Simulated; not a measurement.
The following input was run with an electronic-structure code.

```yaml
crystal:
  lattice:
    - [3.911, 0.0, 0.0]
    - [0.0, 3.911, 0.0]
    - [0.0, 0.0, 3.911]
  atoms:
    - { symbol: Hf, position: [0.0, 0.0, 0.0] }
    - { symbol: Rh, position: [0.0, 0.5, 0.5] }
    - { symbol: Rh, position: [0.5, 0.0, 0.5] }
    - { symbol: Rh, position: [0.5, 0.5, 0.0] }
basis:
  ecutwfc: 420
kpoints:
  mp_grid: { grid: [6, 6, 6] }
hamiltonian:
  xc: pbe
scf:
  occupations: { method: gaussian, width: 0.1 }
output:
  forces: true
  stress: true
  eigenvalues: true
```

Command:
```bash
dft run input.yaml --threads 1 --pin off --max-ram 2560MiB --backend cpu --events-out ev --progress --plain --runs-dir out
```

Level of theory: DFT PBE, scalar-relativistic, plane waves, PAW.

Part of what the program printed, abridged:

```
Pseudopotentials: kind: paw
Pseudopotential: Hf, paw, valence charge 26, recommended cutoff 420 eV (normal)
Pseudopotential: Rh, paw, valence charge 17, recommended cutoff 420 eV (normal)
Functional definition: PBE
Crystal: 4 atoms, lattice volume = 59.822 Å³
Basis set: ecut = 420 eV, 1189 PW (Γ), exchange–correlation on 54×54×54 points (8 copies of the dense FFT grid, shifted against one another)
Bands: 47, of which v1, the nominal top of the filled ones, is band 39 counted from 1 (38 counted from 0)
Symmetry: 48 space group operations
Space group: Pm-3m (ITA 221), of the structure as read, at distance tolerance 3.9e-5 Å
k-points: 20 of 216
Initial density: superposition of atomic densities (neutral atoms: chi_scale 0, normalization atom), corrected by the library's trained network
Initial wavefunctions: pseudopotential atomic-orbital guess
Functional: x = pbe(κ = 0.804, μ = 0.21951497), c = pbe(β = 0.06672455)
SCF iter   1: F=—  HF=-34932.882730 eV  |F-HF|=—  |Δ(HF+E_count)|=         —  Δρ=6.08e-3  dr2=6.14e-3  ethr=1.77e-3  ⟨swp⟩=5.4  Hψ=2885  notcnv=0  defer=1
SCF iter   2: F=—  HF=-34932.885119 eV  |F-HF|=—  |Δ(HF+E_count)|=   2.39e-3  Δρ=3.21e-3  dr2=2.10e-3  ethr=7.98e-6  ⟨swp⟩=2.0  Hψ=1465  notcnv=0  defer=3
SCF iter   3: F=—  HF=-34932.885088 eV  |F-HF|=—  |Δ(HF+E_count)|=   3.17e-5  Δρ=5.69e-4  dr2=2.13e-4  ethr=2.73e-6  ⟨swp⟩=2.1  Hψ=1509  notcnv=0  defer=3
SCF iter   4: F=—  HF=-34932.884833 eV  |F-HF|=—  |Δ(HF+E_count)|=   2.55e-4  Δρ=3.53e-4  dr2=5.92e-5  ethr=2.77e-7  ⟨swp⟩=2.5  Hψ=1564  notcnv=0  defer=3
SCF iter   5: F=—  HF=-34932.884871 eV  |F-HF|=—  |Δ(HF+E_count)|=   3.78e-5  Δρ=1.32e-4  dr2=1.04e-5  ethr=7.69e-8  ⟨swp⟩=2.0  Hψ=1592  notcnv=0  defer=3
SCF iter   6: F=—  HF=-34932.884867 eV  |F-HF|=—  |Δ(HF+E_count)|=   3.52e-6  Δρ=5.09e-5  dr2=1.12e-6  ethr=1.35e-8  ⟨swp⟩=2.0  Hψ=1118  notcnv=0  defer=3
SCF iter   7: F=-34932.884867 eV  HF=-34932.884867 eV  |F-HF|=8.58e-9  |Δ(HF+E_count)|=   2.29e-7  Δρ=7.20e-6  dr2=2.38e-8  ethr=1.30e-10  ⟨swp⟩=6.2  Hψ=4217  notcnv=0
SCF 1 converged in 7 iterations: F = -34932.884867 eV  dr2 = 2.38e-8
SCF converged after 7 iterations
Free energy (F): -34932.884867 eV
Harris-Foulkes:  -34932.884867 eV  (|F-HF|=8.58e-9)
Internal energy: -34932.864830 eV  (E = F + TS)
E sigma→0 (E₀):  -34932.874849 eV
Entropy (-TS):   -0.020037 eV (-5.009 meV/atom)
Fermi energy:    22.580624 eV
--- Per-component energies (eV) ---
  E_band       = -107.541234
  E_kinetic    = 2150.334521
  E_local      = -9385.888878  (includes V_loc(G=0)·N_el)
  E_nonlocal   = -179.049531
  E_hartree    = 3903.757264
  E_xc         = -969.019808
  E_vxc        = -1106.190683  (∫ρ·V_xc dr)
  E_paw        = -17690.133633  (= ΣΔE_a)
  E_vpaw       = 605.743873  (= ΣTr[D̂ρ^β])
  E_aug_tail   = 0.002812  (compensation charges beyond the density's cutoff)
  E_ewald      = -12762.867578
  E_smearing   = -0.020037  (= −TS)
--- Forces (eV/Å), atoms counted from 1 ---
  atom   1  Hf     0.00000000     0.00000000     0.00000000
  atom   2  Rh     0.00000000     0.00000000     0.00000000
  atom   3  Rh     0.00000000     0.00000000     0.00000000
  atom   4  Rh     0.00000000     0.00000000     0.00000000
--- Stress (GPa, compression-positive) ---
        6.283091       0.000000       0.000000
        0.000000       6.283091       0.000000
        0.000000       0.000000       6.283091
  P = ⅓ Tr σ = 6.2831 GPa (62.831 kbar)
--- Band table (eV; the first three rows and the last of 20) ---
  k-point 0: bands = ["-55.6639", "-55.5843", "-55.5843", "-38.8696", "-23.7182", "-23.7182", "-23.7182", "-23.5031", "-23.5031", "-23.5031", "-23.3332", "-23.3332", "-23.3332", "-7.5641", "-7.5641", "-7.5641", "11.1952", "11.1952", "11.1952", "11.1996", "11.1996", "11.1996", "11.2046", "15.0356", "17.0967", "17.0967", "17.2499", "17.6412", "17.6412", "17.6412", "20.5004", "20.5004", "20.5004", "22.3191", "22.3191", "23.2169", "23.7034", "23.7034", "23.7034", "26.3004", "26.3004", "26.3004", "26.7997", "26.7997", "28.6119", "28.6119", "28.6119"]
  k-point 1: bands = ["-55.6592", "-55.5890", "-55.5843", "-38.8697", "-23.7036", "-23.7036", "-23.6941", "-23.5076", "-23.5076", "-23.5045", "-23.3587", "-23.3434", "-23.3434", "-7.5855", "-7.5682", "-7.5682", "11.1924", "11.1942", "11.1942", "11.1954", "11.1996", "11.1996", "11.2029", "15.4191", "17.3156", "17.3728", "17.4719", "17.7910", "17.8838", "17.8838", "20.2797", "20.6468", "20.6468", "22.0665", "22.3536", "22.8188", "22.8188", "22.9504", "23.7042", "24.6810", "26.0482", "26.0482", "26.5113", "27.0201", "28.5402", "29.3063", "29.3063"]
  k-point 2: bands = ["-55.6470", "-55.6011", "-55.5842", "-38.8699", "-23.6681", "-23.6681", "-23.6294", "-23.5226", "-23.5226", "-23.5074", "-23.4260", "-23.3639", "-23.3639", "-7.6280", "-7.5762", "-7.5762", "11.1871", "11.1875", "11.1923", "11.1923", "11.1994", "11.1994", "11.1997", "16.4417", "17.7252", "18.0446", "18.0703", "18.2030", "18.5854", "18.5854", "19.7285", "20.8163", "20.8163", "21.4618", "21.5171", "21.5171", "22.1048", "22.4949", "22.5463", "23.7059", "25.0999", "25.0999", "25.9726", "26.3639", "28.4155", "31.0968", "31.0968"]
  k-point 19: bands = ["-55.6104", "-55.6104", "-55.6104", "-38.8676", "-23.8051", "-23.7078", "-23.7078", "-23.7078", "-23.3732", "-23.3732", "-23.3732", "-23.3281", "-23.3281", "-7.5978", "-7.5978", "-7.5978", "11.1942", "11.1942", "11.1942", "11.1994", "11.1994", "11.1994", "11.2005", "17.1844", "17.3602", "17.3602", "17.3602", "19.8821", "19.8821", "19.8821", "20.5410", "20.5410", "20.5410", "20.9261", "20.9261", "23.2970", "23.2970", "23.2970", "23.5008", "24.0141", "24.0141", "24.0141", "26.1496", "26.1496", "26.1496", "27.8471", "27.8471"]
```

The run converged.

It took 6.8 s on 1 thread of Intel(R) Xeon(R) Processor @ 2.50GHz (Skylake/Cascade Lake), with other jobs on the host, peak memory 0.38 GiB.

The k mesh is coarse. Spin–orbit coupling is left out, which can shift energies with elements as heavy as these.